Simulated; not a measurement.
# Where the states of Hf2Au lie

```xyz
3
Lattice="-1.6155 1.6155 5.8029 1.6155 -1.6155 5.8029 1.6155 1.6155 -5.8029" Properties=species:S:1:pos:R:3 pbc="T T T"
Hf    0.0000    0.0000    3.9459
Hf    0.0000    0.0000    7.6598
Au    0.0000    0.0000    0.0000
```

The cell is COD entry 1510176, as deposited and not checked against the literature; nothing was relaxed.

Spin polarisation is left out, and whether a magnetic state lies lower isn't shown here.

No spin–orbit coupling, which matters for the heavy atoms here.

The calculation used DFT, PBEsol, all-electron LAPW, scalar-relativistic.

Settings: a Γ-centred 14×14×14 k mesh, Fermi–Dirac smearing of 0.05 eV, basis error target 0.5 meV/atom, no spin polarisation.

States per eV and cell, averaged over 0.6 eV, from -8.8 to 6.0 eV, with energies (bin centres) from the Fermi level; empty bins are left out. The partial columns, the largest 3 alone, are projections on Löwdin-orthogonalised atomic shells (those that the program's projection atoms carry: the occupied ones and, for some elements, an empty d or f shell; other empty shells have no column), summed over atoms of an element. Weights on diffuse s and p shells depend on that basis and aren't pure angular character.

| E (eV) | total | Hf 5d | Au 5d | Hf 6s |
| --- | --- | --- | --- | --- |
| -8.6 | 0.04 | 0.00 | 0.00 | 0.02 |
| -8.0 | 0.24 | 0.01 | 0.01 | 0.11 |
| -7.4 | 0.41 | 0.03 | 0.02 | 0.16 |
| -6.8 | 0.61 | 0.08 | 0.11 | 0.16 |
| -6.2 | 2.87 | 0.36 | 1.86 | 0.32 |
| -5.6 | 5.66 | 0.58 | 4.56 | 0.34 |
| -5.0 | 6.85 | 0.65 | 5.83 | 0.12 |
| -4.4 | 2.00 | 0.20 | 1.58 | 0.13 |
| -3.8 | 1.11 | 0.26 | 0.50 | 0.26 |
| -3.2 | 0.87 | 0.28 | 0.23 | 0.25 |
| -2.6 | 1.91 | 0.91 | 0.44 | 0.34 |
| -2.0 | 1.09 | 0.71 | 0.13 | 0.16 |
| -1.4 | 2.99 | 2.23 | 0.25 | 0.25 |
| -0.8 | 3.53 | 2.96 | 0.16 | 0.11 |
| -0.2 | 1.66 | 1.12 | 0.11 | 0.11 |
| 0.4 | 2.39 | 1.80 | 0.12 | 0.14 |
| 1.0 | 2.62 | 2.19 | 0.10 | 0.09 |
| 1.6 | 3.43 | 3.14 | 0.09 | 0.06 |
| 2.2 | 3.25 | 2.83 | 0.14 | 0.08 |
| 2.8 | 1.75 | 1.42 | 0.08 | 0.09 |
| 3.4 | 1.81 | 1.42 | 0.05 | 0.15 |
| 4.0 | 2.06 | 1.63 | 0.05 | 0.16 |
| 4.6 | 2.40 | 1.95 | 0.05 | 0.15 |
| 5.2 | 2.83 | 2.24 | 0.05 | 0.20 |
| 5.8 | 2.38 | 1.37 | 0.02 | 0.33 |

Question: Which of the resolved shells contributes most within 0.3 eV of the Fermi level?

Answer: Hf 5d, with 62 % of all states there; Hf 6s follows with 9 %.

Question: Where is the centre of the filled Hf 5d states between -14 eV and the top of the filled states?

Answer: -2.11 eV from the Fermi level.

Cost: the run behind this (3 atoms in its input) needed 7 min on one thread of Arm Neoverse V2, with a peak memory of 2.2 GiB. Command: `dft run input.yaml --threads 1 --pin off --max-ram 4096MiB --backend cpu --events-out ev --progress --plain --runs-dir out`. The host was shared, and the program was a development build.
